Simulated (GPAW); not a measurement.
# PtS (P4_2/mmc) in GPAW: further runs, part 2 of 2

GPAW 26.7.0. Earlier steps stand in the parts before.

## 4. Dielectric tensor, PBE

This run uses another cell than the first one, of 19.23 Å³/atom, 1.030 times its volume.

The input, run.py:

```python
import numpy as np
from ase.dft.bandgap import bandgap
from ase.io import read, write
from gpaw import GPAW, PW
from gpaw.response.df import DielectricFunction

atoms = read('POSCAR')

calc = GPAW(mode=PW(500),
            xc='PBE',
            kpts={'size': (6, 6, 3), 'gamma': True},
            occupations={'name': 'fermi-dirac', 'width': 0.001},
            nbands=39,
            convergence={'density': 1e-06},
            maxiter=150,
            txt='gpaw.txt')
atoms.calc = calc
energy = atoms.get_potential_energy()
calc.write('gs.gpw')
write('result.traj', atoms)
print(f'Energy: {energy:.6f} eV')
print('Fermi level:', round(calc.get_fermi_level(), 4), 'eV')
print(f'Gap: {bandgap(calc)[0]:.4f} eV, direct: {bandgap(calc, direct=True)[0]:.4f} eV')

for size in [(6, 6, 3)]:
    name = 'x'.join(str(n) for n in size)
    dense = calc.fixed_density(kpts={'size': size, 'gamma': True},
                               nbands=68, convergence={'bands': 62, 'eigenstates': 1e-7},
                               update_fermi_level=True, txt=f'dense-{name}.txt')
    dense.write(f'{name}.gpw', mode='all')
    df = DielectricFunction(f'{name}.gpw', frequencies=np.array([0.0]), hilbert=False, eta=0.001,
                            ecut=80, nbands=62, intraband=False, txt=f'df-{name}.txt')
    for xc in ['RPA']:
        for direction in ['x', 'y', 'z', [0, 1, 1], [1, 0, 1], [1, 1, 0]]:
            e0, e = df.get_macroscopic_dielectric_constant(xc=xc, direction=direction)
            print(f'{name} {xc} {direction}: {e0:.4f} without, {e:.4f} with local fields')
```

The input, POSCAR:

```
PtS
1.0
    3.4944617300      0.0000000000      0.0000000000
    0.0000000000      3.4944617300      0.0000000000
    0.0000000000      0.0000000000      6.2997827100
Pt S
2 2
Direct
    0.0000000000      0.5000000000      0.0000000000
    0.5000000000      0.0000000000      0.5000000000
    0.0000000000      0.0000000000      0.2500000000
    0.0000000000      0.0000000000      0.7500000000
```

Potentials or basis: GPAW PAW data sets (gpaw-data 1.2.1), pw.

Started as:

```
OMP_NUM_THREADS=1 python run.py
```

gpaw.txt:

```text
__  _  _
 | _ |_)|_||  |
 |__||  | ||/\| - 26.7.0

Input parameters:
  mode=PW(ecut=500.0),
  convergence={'density': 1e-06},
  kpts=MonkhorstPack(size=(6, 6, 3), gamma=True),
  maxiter=150,
  nbands=39,
  occupations=Occupations(name='fermi-dirac', width=0.001),
  xc=XC(name='PBE')

Diagonalizing LCAO Hamiltonian
Converting LCAO to pw mode
   .--------.
  /|        |
 * |        |
 | |        |
 S |        |
 | |        |
 | | Pt     |
 | |        |
 S .--------.
 |Pt       /
 *--------*

Atoms  # Å, Bohr magnetons
|   | symbol |        x |        y |        z |    initial magnetic moments |
|---|--------|----------|----------|----------|-----------------------------|
| 0 |     Pt | 0.000000 | 1.747231 | 0.000000 | ( 0.0000,  0.0000,  0.0000) |
| 1 |     Pt | 1.747231 | 0.000000 | 3.149891 | ( 0.0000,  0.0000,  0.0000) |
| 2 |      S | 0.000000 | 0.000000 | 1.574946 | ( 0.0000,  0.0000,  0.0000) |
| 3 |      S | 0.000000 | 0.000000 | 4.724837 | ( 0.0000,  0.0000,  0.0000) |

Unit cell  # Å
| periodic |        x |        y |        z |  lengths |    angles |
|----------|----------|----------|----------|----------|-----------|
|      yes | 3.494462 | 0.000000 | 0.000000 | 3.494462 | 90.000000 |
|      yes | 0.000000 | 3.494462 | 0.000000 | 3.494462 | 90.000000 |
|      yes | 0.000000 | 0.000000 | 6.299783 | 6.299783 | 90.000000 |

Number of symmetries: 8
Symmetry operations  # r_c * U_cc + t_c -> r_c
|   | kind |            matrix            |
|---|------|------------------------------|
| 0 |  E   |  1, 0, 0,  0, 1, 0,  0, 0, 1 |
| 1 |  σ   |  1, 0, 0,  0, 1, 0,  0, 0,-1 |
| 2 |  σ   |  1, 0, 0,  0,-1, 0,  0, 0, 1 |
| 3 |  C2  |  1, 0, 0,  0,-1, 0,  0, 0,-1 |
| 4 |  σ   | -1, 0, 0,  0, 1, 0,  0, 0, 1 |
| 5 |  C2  | -1, 0, 0,  0, 1, 0,  0, 0,-1 |
| 6 |  C2  | -1, 0, 0,  0,-1, 0,  0, 0, 1 |
| 7 |  i   | -1, 0, 0,  0,-1, 0,  0, 0,-1 |

BZ-sampling:
  Number of BZ points: 108
  Number of IBZ points: 32

  Monkhorst-Pack size: [6, 6, 3]
  Monkhorst-Pack shift: [0.08333333333333333, 0.08333333333333333, 0.0]

K-points  # in reciprocal-cell coordinates
|     |                                coordinates |     weight |
|-----|--------------------------------------------|------------|
|   0 | (  0.00000000,   0.00000000,   0.00000000) | 0.00925926 |
|   1 | (  0.00000000,   0.00000000,   0.33333333) | 0.01851852 |
|   2 | (  0.00000000,   0.16666667,   0.00000000) | 0.01851852 |
|   3 | (  0.00000000,   0.16666667,   0.33333333) | 0.03703704 |
|   4 | (  0.00000000,   0.33333333,   0.00000000) | 0.01851852 |
|   5 | (  0.00000000,   0.33333333,   0.33333333) | 0.03703704 |
|   6 | (  0.00000000,   0.50000000,   0.00000000) | 0.00925926 |
|   7 | (  0.00000000,   0.50000000,   0.33333333) | 0.01851852 |
|   8 | (  0.16666667,   0.00000000,   0.00000000) | 0.01851852 |
|   9 | (  0.16666667,   0.00000000,   0.33333333) | 0.03703704 |
| ... |                                            |            |
|  31 | (  0.50000000,   0.50000000,   0.33333333) | 0.01851852 |

Plane wave coefficients: 1966
Cutoff: 500.0 eV

Spin-components: 1 (collinear spins)
Bands:           39
Projectors:      22
Spin-degeneracy: 2
Datatype:        complex128

Parallelization:
  kpt:    1
  domain: 1
  band:   1

Density:
  Valence electrons: 44.0
  Components: 1
  Grid points: [20 20 35]
  Charge: 0.0  # |e|

Potential:
  Grid points: [20 20 35]

species:
  Pt:
    name:    Platinum
    Z:       78.0
    valence: 16
    core:    62
    charge:  0.0  # [|e|]
    compensation charges:
      type: gauss
      rc: 0.41  # [Å]
      lmax: 2
    cutoffs:
      filter: 2.26  # [Å]
      core: 2.26  # [Å]
    projectors
    | kind |    occ | energy [eV] | rcut [Å] |
    |------|--------|-------------|----------|
    |   6s |  1.000 |      -5.628 |    1.307 |
    |   5p |  6.000 |     -56.051 |    1.371 |
    |   6p |  0.000 |      -0.845 |    1.371 |
    |   5d |  9.000 |      -6.153 |    1.307 |
    |    s |        |      21.583 |    1.307 |
    |    d |        |      21.058 |    1.307 |

    Using partial waves for Pt as LCAO basis

  S:
    name:    Sulfur
    Z:       16.0
    valence: 6
    core:    10
    charge:  0.0  # [|e|]
    compensation charges:
      type: gauss
      rc: 0.24  # [Å]
      lmax: 2
    cutoffs:
      filter: 1.77  # [Å]
      core: 1.66  # [Å]
    projectors
    | kind |    occ | energy [eV] | rcut [Å] |
    |------|--------|-------------|----------|
    |   3s |  2.000 |     -17.254 |    0.974 |
    |   3p |  4.000 |      -7.008 |    0.979 |
    |    s |        |       9.957 |    0.974 |
    |    p |        |      20.203 |    0.979 |
    |    d |        |       0.000 |    0.900 |

    Using partial waves for S as LCAO basis

Reference energy: -1022465.965330  # eV

eigensolver:
  PPCG
  Converge bands: occupied
  niter=2

density mixing:
  MSR1-Mixer
  Pratt-step length: 0.05
  Maximum mixing coefficient: 0.75
  Old densities: 10
  SVD Regularization: 0.005
  Good broyden scale: 1.0
  Trust region scale: 1.0
  Backstep threshold: 4.0
  History deletion threshold: 6.0
  Fourier metric: weight=20.0, sigma=0.015

occupation numbers:
  Fermi-Dirac:
    width: 0.0010  # eV

poisson solver:
  ecut: 4000.0  # eV

xc functional:
  name: PBE with 2 nearest neighbor stencil

convergence criteria:
- Maximum integral of absolute [dens]ity change: 1e-06 electrons / valence electron
- Maximum [total energy] change in last 3 cyles: 0.0005 eV / valence electron
- Maximum integral of absolute [eigenst]ate change: 4e-08 eV^2 / valence electron
maximum number of iterations: 150

SCF iterations
|iter     | |      energy | eigst |  dens |
|---------|-|-------------|-------|-------|
|iter:   1| |  -23.406549 | +0.54 |       |
|iter:   2| |  -23.528435 | -1.15 | -1.20 |
|iter:   3| |  -24.520926 | -0.97 | -1.21 |
|iter:   4| |  -22.720443 | -1.42 | -1.17 |
|iter:   5| |  -22.733297 | -2.71 | -1.86 |
|iter:   6| |  -22.689614 | -3.38 | -2.06 |
|iter:   7| |  -22.689673 | -4.20 | -2.61 |
|iter:   8| |  -22.689770c| -5.18 | -3.21 |
|iter:   9| |  -22.689790c| -6.03 | -3.69 |
|iter:  10| |  -22.689790c| -7.39 | -4.59 |
|iter:  11| |  -22.689790c| -7.58c| -5.01 |
|iter:  12| |  -22.689790c| -8.09c| -5.70 |
|iter:  13| |  -22.689790c| -8.45c| -6.17c|

Converged in 13 steps
Energy contributions relative to reference atoms: (reference = -1022465.965330)

Energy contributions:
  Kinetic:         -11.230336
  Coulomb:           6.408767
  Zero:             -0.977188
  External:          0.000000
  Xc:              -16.891033
  Entropy:          -0.000000
  Spinorbit:         0.000000
  ----------------------------
  Free energy:     -22.689790
  Extrapolated:    -22.689790

dipole moment: (-34.320511, -34.320507, -21.537142)  # |e|*Ang

Fermi level: 7.072
Eigenvalues  # (at kpt = [0.000, 0.000, 0.000])
| band index |      eig [eV] | occ [0-2] |
|------------|---------------|-----------|
|          0 |       -45.759 |     2.000 |
|        ... |               |           |
|         14 |         4.430 |     2.000 |
|         15 |         4.430 |     2.000 |
|         16 |         4.862 |     2.000 |
|         17 |         4.862 |     2.000 |
|         18 |         4.996 |     2.000 |
|         19 |         5.007 |     2.000 |
[... 8 lines left out ...]
|         28 |        14.668 |     0.000 |
|         29 |        14.668 |     0.000 |
|        ... |               |           |
|         38 |        23.637 |     0.000 |

Gap: 0.126 eV
Transition (v -> c):
  (s=0, k=30, n=21, [0.50, 0.50, 0.00]) -> (s=0, k=30, n=22, [0.50, 0.50, 0.00])
No difference between direct/indirect transitions
# Writing to gs.gpw (mode='')
```

df-6x6x3.txt:

```text
FrequencyGridDescriptor(from 0.000 to 0.000 eV, 1 points)
FrequencyGridDescriptor(from 0.000 to 0.000 eV, 1 points)

Calculating chi0 body with:
    Ground state adapter containing:
    Number of spins: 1
    Number of kpoints: 108
    Number of irreducible kpoints: 32
    Number of completely occupied states: 22
    Number of partially occupied states: 22

    Linear response parametrization:
    q_c: [0.0, 0.0, 0.0]
    Number of frequency points: 1
    Planewave cutoff: 80.0
    Number of bands: 62
    Number of planewaves: 133
    Broadening (eta): 0.001

Integrating chi0 body.

Symmetries of q_c:
    Direct symmetries (Uq -> q): 8
    Indirect symmetries (TUq -> q): 0
In total 8 allowed symmetries.

Integral kind: response function

Calculating chi0 optical extensions with:
    Ground state adapter containing:
    Number of spins: 1
    Number of kpoints: 108
    Number of irreducible kpoints: 32
    Number of completely occupied states: 22
    Number of partially occupied states: 22

    Linear response parametrization:
    Number of frequency points: 1
    Planewave cutoff: 80.0
    Number of bands: 62
    Number of planewaves: 133
    Broadening (eta): 0.001
Integrating chi0 head and wings.

Symmetries of q_c:
    Direct symmetries (Uq -> q): 8
    Indirect symmetries (TUq -> q): 0
In total 8 allowed symmetries.

Integral kind: response function wings

Finished calculating chi0
```

Results:

```
Free energy                             : -22.6898 eV
Band gap on the k mesh                  : 0.13 eV, direct
Electronic dielectric tensor (diagonal) : 12.90, 12.90, 20.44
```

Electronic dielectric tensor:
```
12.90  0.00  0.00
 0.00 12.90  0.00
 0.00  0.00 20.44
```

Caveat: the gap is small at this level, which inflates the dielectric constant; the long-wavelength limit can be off by several per cent where d states take part; spin-orbit coupling is left out, which moves the levels of the heavy elements; an odd mesh through Γ misses points on the zone boundary, where band edges often lie.

## 5. Dielectric tensor, LDA

Edit run.py of step 4 so:

```diff
@@ -1,4 +1,5 @@
 import numpy as np
+from ase import Atoms
 from ase.dft.bandgap import bandgap
-from ase.io import read, write
+from ase.io import write
 from gpaw import GPAW, PW
@@ -6,6 +7,14 @@
 
-atoms = read('POSCAR')
+atoms = Atoms(['Pt', 'Pt', 'S', 'S'],
+              cell=[[3.49446173, 0.0, 0.0],
+                    [0.0, 3.49446173, 0.0],
+                    [0.0, 0.0, 6.11629389]],
+              scaled_positions=[[0.0, 0.5, 0.0],
+                                [0.5, 0.0, 0.5],
+                                [0.0, 0.0, 0.25],
+                                [0.0, 0.0, 0.75]],
+              pbc=True)
 
 calc = GPAW(mode=PW(500),
-            xc='PBE',
+            xc='LDA',
             kpts={'size': (6, 6, 3), 'gamma': True},
```

Potentials or basis: the program's PAW data sets (release 1.2.1) made for this functional, pw.

Started as:

```
OMP_NUM_THREADS=1 python run.py
```

gpaw.txt:

```text
__  _  _
 | _ |_)|_||  |
 |__||  | ||/\| - 26.7.0

Input parameters:
  mode=PW(ecut=500.0),
  convergence={'density': 1e-06},
  kpts=MonkhorstPack(size=(6, 6, 3), gamma=True),
  maxiter=150,
  nbands=39,
  occupations=Occupations(name='fermi-dirac', width=0.001),
  xc=XC(name='LDA')

Diagonalizing LCAO Hamiltonian
Converting LCAO to pw mode
   .--------.
  /|        |
 * |        |
 | |        |
 S |        |
 | |        |
 | | Pt     |
 | |        |
 S .--------.
 |Pt       /
 *--------*

Atoms  # Å, Bohr magnetons
|   | symbol |        x |        y |        z |    initial magnetic moments |
|---|--------|----------|----------|----------|-----------------------------|
| 0 |     Pt | 0.000000 | 1.747231 | 0.000000 | ( 0.0000,  0.0000,  0.0000) |
| 1 |     Pt | 1.747231 | 0.000000 | 3.058147 | ( 0.0000,  0.0000,  0.0000) |
| 2 |      S | 0.000000 | 0.000000 | 1.529073 | ( 0.0000,  0.0000,  0.0000) |
| 3 |      S | 0.000000 | 0.000000 | 4.587220 | ( 0.0000,  0.0000,  0.0000) |

Unit cell  # Å
| periodic |        x |        y |        z |  lengths |    angles |
|----------|----------|----------|----------|----------|-----------|
|      yes | 3.494462 | 0.000000 | 0.000000 | 3.494462 | 90.000000 |
|      yes | 0.000000 | 3.494462 | 0.000000 | 3.494462 | 90.000000 |
|      yes | 0.000000 | 0.000000 | 6.116294 | 6.116294 | 90.000000 |

Number of symmetries: 8
Symmetry operations  # r_c * U_cc + t_c -> r_c
|   | kind |            matrix            |
[... 118 lines left out ...]
  SVD Regularization: 0.005
  Good broyden scale: 1.0
  Trust region scale: 1.0
  Backstep threshold: 4.0
  History deletion threshold: 6.0
  Fourier metric: weight=20.0, sigma=0.015

occupation numbers:
  Fermi-Dirac:
    width: 0.0010  # eV

poisson solver:
  ecut: 4000.0  # eV

xc functional:
  name: None

convergence criteria:
- Maximum integral of absolute [dens]ity change: 1e-06 electrons / valence electron
- Maximum [total energy] change in last 3 cyles: 0.0005 eV / valence electron
- Maximum integral of absolute [eigenst]ate change: 4e-08 eV^2 / valence electron
maximum number of iterations: 150

SCF iterations
|iter     | |      energy | eigst |  dens |
|---------|-|-------------|-------|-------|
|iter:   1| |  -27.851601 | +0.59 |       |
|iter:   2| |  -27.993328 | -1.11 | -1.19 |
|iter:   3| |  -29.190124 | -0.90 | -1.20 |
|iter:   4| |  -26.989385 | -1.35 | -1.13 |
|iter:   5| |  -26.997277 | -2.76 | -1.92 |
|iter:   6| |  -26.953876 | -3.31 | -2.07 |
|iter:   7| |  -26.953268 | -4.37 | -2.63 |
|iter:   8| |  -26.953298c| -5.50 | -3.25 |
|iter:   9| |  -26.953305c| -6.34 | -3.72 |
|iter:  10| |  -26.953305c| -7.90c| -4.72 |
|iter:  11| |  -26.953305c| -8.09c| -5.07 |
|iter:  12| |  -26.953305c| -8.67c| -5.74 |
|iter:  13| |  -26.953305c| -9.21c| -6.31c|

Converged in 13 steps
Energy contributions relative to reference atoms: (reference = -1021842.665624)

Energy contributions:
  Kinetic:          -8.048370
  Coulomb:           4.342614
  Zero:             -1.151119
  External:          0.000000
  Xc:              -22.096431
  Entropy:          -0.000000
  Spinorbit:         0.000000
  ----------------------------
  Free energy:     -26.953305
  Extrapolated:    -26.953305

dipole moment: (-34.327986, -34.327986, -21.023000)  # |e|*Ang

Fermi level: 7.321
Eigenvalues  # (at kpt = [0.000, 0.000, 0.000])
| band index |      eig [eV] | occ [0-2] |
|------------|---------------|-----------|
|          0 |       -45.802 |     2.000 |
|        ... |               |           |
|         14 |         4.352 |     2.000 |
|         15 |         4.352 |     2.000 |
|         16 |         4.878 |     2.000 |
|         17 |         4.878 |     2.000 |
|         18 |         4.917 |     2.000 |
|         19 |         5.144 |     2.000 |
[... 8 lines left out ...]
|         28 |        14.579 |     0.000 |
|         29 |        14.579 |     0.000 |
|        ... |               |           |
|         38 |        24.114 |     0.000 |

Gap: 0.303 eV
Transition (v -> c):
  (s=0, k=30, n=21, [0.50, 0.50, 0.00]) -> (s=0, k=30, n=22, [0.50, 0.50, 0.00])
No difference between direct/indirect transitions
# Writing to gs.gpw (mode='')
```

df-6x6x3.txt:

```text
FrequencyGridDescriptor(from 0.000 to 0.000 eV, 1 points)
FrequencyGridDescriptor(from 0.000 to 0.000 eV, 1 points)

Calculating chi0 body with:
    Ground state adapter containing:
    Number of spins: 1
    Number of kpoints: 108
    Number of irreducible kpoints: 32
    Number of completely occupied states: 22
    Number of partially occupied states: 22

    Linear response parametrization:
    q_c: [0.0, 0.0, 0.0]
    Number of frequency points: 1
    Planewave cutoff: 80.0
    Number of bands: 62
    Number of planewaves: 133
    Broadening (eta): 0.001

Integrating chi0 body.

Symmetries of q_c:
    Direct symmetries (Uq -> q): 8
    Indirect symmetries (TUq -> q): 0
In total 8 allowed symmetries.

Integral kind: response function

Calculating chi0 optical extensions with:
    Ground state adapter containing:
    Number of spins: 1
    Number of kpoints: 108
    Number of irreducible kpoints: 32
    Number of completely occupied states: 22
    Number of partially occupied states: 22

    Linear response parametrization:
    Number of frequency points: 1
    Planewave cutoff: 80.0
    Number of bands: 62
    Number of planewaves: 133
    Broadening (eta): 0.001
Integrating chi0 head and wings.

Symmetries of q_c:
    Direct symmetries (Uq -> q): 8
    Indirect symmetries (TUq -> q): 0
In total 8 allowed symmetries.

Integral kind: response function wings

Finished calculating chi0
```

Results:

* Free energy: -26.9533 eV
* Band gap on the k mesh: 0.30 eV, direct
* Electronic dielectric tensor (diagonal): 14.06, 14.06, 17.08

Electronic dielectric tensor:
```
14.06  0.00  0.00
 0.00 14.06  0.00
 0.00  0.00 17.08
```

Caveat: the gap is small at this level, which inflates the dielectric constant; the long-wavelength limit can be off by several per cent where d states take part; spin-orbit coupling is left out, which moves the levels of the heavy elements; an odd mesh through Γ misses points on the zone boundary, where band edges often lie.

## 6. The runs side by side

| level | potentials or basis | cell | gap on the mesh (eV) |
| --- | --- | --- | --- |
| PBEsol | PAW data sets generated in the run's folder for this functional, pw | P4_2/mmc, 18.67 Å³/atom | 0.34 |
| PBE | GPAW PAW data sets (gpaw-data 1.2.1), pw | P4_2/mmc, 18.67 Å³/atom | 0.38 |
| PBE | GPAW PAW data sets (gpaw-data 1.2.1), pw | P4_2/mmc, 19.23 Å³/atom | 0.13 |
| LDA | the program's PAW data sets (release 1.2.1) made for this functional, pw | P4_2/mmc, 18.67 Å³/atom | 0.30 |

Alike in all rows: task dielectric tensor; no spin polarisation; k mesh 6 × 6 × 3; cutoff (eV) 500; smearing fermi-dirac 0.001 eV.

Caveats: the gap is small at this level, which inflates the dielectric constant; the long-wavelength limit can be off by several per cent where d states take part; spin-orbit coupling is left out, which moves the levels of the heavy elements; an odd mesh through Γ misses points on the zone boundary, where band edges often lie.

Absolute energies hang on the potentials; compare differences alone.
